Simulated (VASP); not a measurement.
NaMgF3:

```xyz
5
Lattice="3.9508 0.0000 0.0000 0.0000 3.9508 0.0000 0.0000 0.0000 3.9508" Properties=species:S:1:pos:R:3 pbc="T T T"
Mg    1.9754    1.9754    1.9754
Na    0.0000    0.0000    0.0000
F     0.0000    1.9754    1.9754
F     1.9754    0.0000    1.9754
F     1.9754    1.9754    0.0000
```

The cell comes from a database or a generator and needn't be the stable form of this composition.

Base run:

| Quantity | Value |
| --- | --- |
| Program | VASP 6.6.1 |
| Functional | LDA |
| Potentials or basis | VASP PAW LDA potentials, release 64 (Mg, Na_pv, F) |
| Cutoff | 520 eV |
| k mesh | 8 × 8 × 8 |
| Occupations | gaussian, width 0.02 eV |
| Spin | no spin polarisation |

Its results: band gap on the k mesh 5.61 eV, indirect (least direct gap 6.06 eV); electronic dielectric tensor (diagonal) 1.94.

Question: The run is repeated on the same cell with these changes: functional from LDA to PBEsol; potentials or basis from VASP PAW LDA potentials, release 64 (Mg, Na_pv, F) to VASP PAW PBE potentials, release 64 (Mg, Na_pv, F). What comes out?

Answer: Band gap on the k mesh 5.82 eV, indirect (least direct gap 6.27 eV); electronic dielectric tensor (diagonal) 1.93.

A k mesh can miss the band edges.

Timing: of two timed runs behind this (inputs of 5 atoms), the shorter took 99 s of wall time and the longer 3.6 min, on 4 MPI ranks of Intel Xeon Platinum 8488C (Sapphire Rapids). Launch command: `mpirun -np 4 vasp_std > vasp.out`. The hosts were shared with other jobs, which can slow a run.
